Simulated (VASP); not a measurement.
CaC2 under changes of volume

One of the cells (16.294 Å³/atom); the others are scaled copies at fixed shape and fractional positions:

```
CELL_PARAMETERS angstrom
-1.94711 1.94711 3.22332
1.94711 -1.94711 3.22332
1.94711 1.94711 -3.22332
ATOMIC_POSITIONS crystal
Ca 0.00000 0.00000 0.00000
C 0.40211 0.40211 0.00000
C 0.59789 0.59789 0.00000
```

The cell comes from a database or a generator and needn't be the stable form of this composition.

```yaml
Program: VASP 6.6.1
Functional: PBEsol
Potentials_or_basis: VASP PAW PBE potentials, release 64 (Ca_sv, C)
Cutoff: 520 eV
k_mesh: 10 × 10 × 10
Occupations: fermi-dirac, width 0.05 eV
Spin: no spin polarisation
```

```tsv
volume (Å³/atom)	energy over the lowest point (meV/atom)	pressure (GPa)	gap on the mesh (eV)	largest force (eV/Å)
15.016	12.92	5.5	1.07	2.670
15.335	?	?	?	?
15.655	0.00	1.0	1.17	1.334
16.294	3.57	-2.8	1.25	0.156
16.613	10.60	-4.4	1.28	0.381
16.933	20.70	-5.8	1.32	0.887
```

Problem. What does the run at 15.335 Å³/atom give?

Solution. Energy over the lowest point 4.20 meV/atom; pressure 3.1 GPa; gap on the mesh 1.12 eV; largest force 1.981 eV/Å.

Worked out: A Birch-Murnaghan fit of order 3 (a polynomial in V^(-2/3)) to the other rows has its minimum at 15.82 Å³/atom with B0 = V·E''(V) = 97 GPa and B' = 3.9 at fixed shape and positions, which overstates the stiffness. It gives 4.20 meV/atom at 15.335 Å³/atom, against the run's 4.20, and -dE/dV = 3.2 GPa, against 3.1. A straight line through the other rows of the gap, of slope 2.05 eV per unit of ln V, gives 1.12 eV, against the run's 1.12.

Energies are extrapolated to zero smearing.

Caveats: the PAW data sets were made with another functional, which shifts forces and pressure a little; the standard files for N, O and F lose accuracy on very short bonds (some runs).

A mesh can miss the band edges.

Timing: 6 timed runs behind this (PBEsol equation of state; inputs of 3 atoms) took 38 to 45 s of wall time each (median 43 s), on one MPI rank of AMD EPYC 9R45 (Zen 5). Launch command: `mpirun -np 1 vasp_std > vasp.out`. The hosts were shared, so the times are rough.
